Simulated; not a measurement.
Predict the output of the script below (unnamed code through its Python package).

`paw_lapw.py`:
```python
'''PAW against all-electron LAPW for NbB2.'''

import dft as az
import numpy as np

OCCUPATIONS = 'Marzari-Vanderbilt'
MESH = (11, 11, 9)


def count_gap(report):
    # lowest empty less highest filled band, counting bands; zero where they overlap
    return max(report.get('gap_by_band_count_ev') or 0.0, 0.0)


def main() -> None:
    vectors = np.array([
        [3.086, 0.0, 0.0],
        [-1.543, 2.672554, 0.0],
        [0.0, 0.0, 3.306],
    ])
    crystal = (
        az.Lattice.of(vectors)
        .atom('Nb', (0.0, 0.0, 0.0))
        .atom('B', (1 / 3, 2 / 3, 0.5))
        .atom('B', (2 / 3, 1 / 3, 0.5))
    )

    model = (
        crystal.calculation()
        .occupations(OCCUPATIONS)
        .functional(az.Functional.PBESOL)
        .kpoints(mesh=MESH)
        .stress()
        .forces()
        .band_table()
    )
    variants = {
        'PAW': model.pseudopotentials('paw'),
        'LAPW': model.pseudopotentials('all_electron', lapw=True),
    }
    # totals differ by the cores that each treatment holds, so compare what does not depend on them
    rows = []
    for label, variant in variants.items():
        data = variant.run().report
        levels = np.array(data['eigenvalues_ev'][0]) - data['fermi_energy_ev']
        print(label, 'levels at the first k-point near E_F:', np.round(levels[np.abs(levels) < 5], 3))
        rows.append((label, data['n_electrons'], np.trace(data['stress_gpa']) / 3, float(np.abs(data['forces_ev_ang']).max()), count_gap(data)))
    print('     treatment  electrons in bands           P GPa  max force component eV/A  gap by band count eV')
    for row in rows:
        print(f'{str(row[0]):>14s}  {row[1]:18.1f}  {row[2]:14.3f}  {row[3]:24.4f}  {row[4]:20.3f}')


if __name__ == '__main__':
    main()
```

```console
$ python paw_lapw.py
DeckWarning: basis.ecutwfc = 420 eV, auto-derived from the records' recommended cutoffs: set by Nb (normal level)
PAW levels at the first k-point near E_F: [-4.343 -4.325 -4.325 -3.142  1.308  1.308  3.198  3.198  4.356]
LAPW levels at the first k-point near E_F: [-4.344 -4.326 -4.326 -3.143  1.31   1.31   3.2    3.2    4.354]
     treatment  electrons in bands           P GPa  max force component eV/A  gap by band count eV
           PAW                19.0           0.369                    0.0000                 0.000
          LAPW                41.0           0.327                    0.0000                 0.000
```
(Warnings from the package without file and line.)

PAW gives 0.369 GPa and LAPW 0.327 GPa, 0.042 GPa apart. They took 1.7 and 19.3 s of processor time.

Reading the output:
- The computed bands are complete only to about 4.3 eV above the Fermi level.
- The mesh is modest for a metal, so energies can be off by several to tens of meV an atom and pressures by half a GPa or more; differences at equal mesh fare better.
- A gap by band count of zero or less means overlapping bands, a metal, and at an odd count of electrons it is no gap at all.
- Of the deposited cell: the entry's cell lengths or inner coordinates differ somewhat from later room-temperature determinations.
- The structure is a deposited one; some such entries were measured under pressure or heat, so a shift against it needn't be the functional's error alone.
- Gaps and levels are Kohn-Sham values on a finite set of k-points, without spin-orbit coupling.
- Pressure is positive in compression; the treatments may keep other shells as core, so totals and counts of electrons can differ.
- Run time: 22 s on 1 thread of Arm Neoverse V1, with other jobs on the host, peak memory 0.56 GiB.
